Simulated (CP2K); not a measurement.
Runs of CP2K 2026.2 on HfS2. Symmetry: P-3m1, No. 164, trigonal system. Conventional cell: a = 3.640 Å, b = 3.640 Å, c = 6.056 Å, α = 90.00°, β = 90.00°, γ = 120.00°. Hf (site symmetry -3m) is surrounded by 6 S at 2.54 Å. S (site symmetry 3m) is surrounded by 3 Hf at 2.54 Å. The cell is a database's computed one.

| level | potentials or basis | smearing | EPS_DEFAULT | NGRIDS | bands added on the path | CUTOFF of the grids | gap on the mesh (eV) | pressure (GPa) | largest force (eV/Å) |
| --- | --- | --- | --- | --- | --- | --- | --- | --- | --- |
| PBEsol | POTENTIAL_UZH Hf GTH-PBE-q12, S GTH-PBE-q6; TZVP-MOLOPT-PBE-GTH basis | fermi-dirac 0.05 eV | 1.0E-9 | 5 | 4 | 450 Ry | (a) | -1.7 | - |
| TB-mBJ | POTENTIAL_UZH Hf GTH-PBE-q12, S GTH-PBE-q6; TZVP-MOLOPT-PBE-GTH basis | fermi-dirac 0.0259 eV | 1.0E-9 | 4 | 4 | 675 Ry | 1.37 | - | - |
| LDA | GTH_POTENTIALS Hf GTH-PADE-q12, S GTH-PADE-q6; TZVP-MOLOPT-PBE-GTH basis | fermi-dirac 0.01 eV | 1.0E-10 | 4 | 6 | 450 Ry | 1.27 | -8.0 | (b) |
| r2SCAN | POTENTIAL_UZH Hf GTH-SCAN-q12, S GTH-SCAN-q6; TZVP-MOLOPT-SCAN-GTH basis | fermi-dirac 0.01 eV | 1.0E-10 | 4 | 2 | 675 Ry | 1.53 | -1.5 | 0.19 |

Alike in all rows: task band structure; no spin polarisation; cell as given; k mesh 8 × 8 × 5.

Q: Estimate the missing entries.

A: (a) 1.18; (b) 0.44.

Caveats: spin-orbit coupling is left out, which moves the levels of the heavy elements; the basis of atomic orbitals isn't converged, which shifts pressures, moduli and gaps; the potentials were made for another functional, which shifts forces and pressure (some runs); this functional lacks dispersion, which binds the layers, so the pressure and a relaxed spacing across them are unreliable (some runs); this is a model potential without an energy functional, so only levels have meaning (some runs).

A k mesh can miss the band edges, and the runs leave out spin-orbit coupling on Hf.

Runs at the PBE level aren't shown here.

Wall time of the runs with 3 atoms in the input: PBEsol band structure, 23 s; LDA band structure, 24 s; r2SCAN band structure, 48 s; TB-mBJ band structure, 64 s. They ran on 2 threads of Arm Neoverse V1. Launch command: `OMP_NUM_THREADS=2 cp2k.psmp -i hfs2_bands.inp -o hfs2_bands.out`. Each time covers all that its run computed. The hosts were shared, so the times are rough.
